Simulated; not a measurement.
# CaF2: the effect of functional

Crystal: CaF2.

```
Ca F
1.0
     3.72441    0.00000    0.00000
     0.00000    3.72441    0.00000
     0.00000    0.00000    3.00261
Ca F
1 2
Direct
  0.00000 0.00000 0.50000
  0.50000 0.00000 0.00000
  0.00000 0.50000 0.00000
```

The cell comes from a database or a generator and needn't be the stable form of this composition.

The cell isn't the ideal one: volume scaled by 0.98.

Alike in all runs:

```yaml
Program: an electronic-structure code
Task: single point
Potentials_or_basis: built-in PAW
k_mesh: 7 × 7 × 9
Occupations: fermi-dirac, width 0.05 eV
Spin: no spin polarisation
```

```tsv
functional	cutoff	gap on the mesh (eV)	pressure (GPa)
r2SCAN	500 eV (not typed: the program's choice for these potentials)	?	?
LDA	420 eV (not typed: the program's choice for these potentials)	4.96	-6.9
PBEsol	420 eV (not typed: the program's choice for these potentials)	5.10	-2.5
```

Problem. What does the run with functional r2SCAN give?

Solution. gap on the mesh 5.87 eV; pressure -1.8 GPa.

Caveats: odd divisions of the mesh miss points on the zone boundary, where band edges often lie, so the gap on the mesh can be too wide; the PAW data sets come from PBE, with cores solved anew for the run's functional, which leaves a small shift of forces and pressure.

A k mesh can miss the band edges.

Wall times with 3 atoms in the input: LDA single point, 1.6 s; PBEsol single point, 1.9 s; r2SCAN single point, 4.2 s. They ran on one thread of Intel Xeon at 2.3 GHz. Launch command: `dft run input.yaml --threads 1 --pin off --max-ram 3584MiB --backend cpu --events-out ev --progress --plain --runs-dir out`. This isn't a like-for-like benchmark. The hosts were shared, so the times are rough. The program was a development build.
